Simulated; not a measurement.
## Se: the effect of functional

Crystal: Se.

```xyz
3
Lattice="4.3951 0.0000 0.0000 -2.1976 3.8063 0.0000 0.0000 0.0000 4.9864" Properties=species:S:1:pos:R:3 pbc="T T T"
Se    1.7022    2.9483    0.0000
Se   -0.4953    0.8579    3.3243
Se    0.9907    0.0000    1.6621
```

The cell isn't the ideal one: volume scaled by 1.02.

Alike in all runs:

* Program: an electronic-structure code
* Task: single point
* Potentials or basis: all-electron LAPW, scalar-relativistic
* Basis error allowed: 0.002 eV/atom
* k mesh: 7 × 7 × 6
* Occupations: fermi-dirac, width 0.05 eV
* Spin: no spin polarisation

Q: One run gave: gap on the mesh 1.44 eV; pressure 0.2 GPa; largest force 0.14 eV/Å. Which functional did it use?
A. LDA
B. PBEsol
C. r2SCAN

A: C.

```tsv
functional	cutoff	gap on the mesh (eV)	pressure (GPa)	largest force (eV/Å)
LDA	294 eV (chosen from the basis error)	1.12	-2.3	0.02
PBEsol	293 eV (chosen from the basis error)	1.16	-0.9	0.08
r2SCAN	293 eV (chosen from the basis error)	1.44	0.2	0.14
```

Caveats: an odd mesh through Γ misses points on the zone boundary, where band edges often lie.

Wall-clock times with 3 atoms in the input: LDA single point, 27 s; PBEsol single point, 31 s; r2SCAN single point, 33 s. They ran on 2 threads of Arm Neoverse V2. This isn't a like-for-like benchmark. The hosts were shared, so the times are rough. The program was a development build.
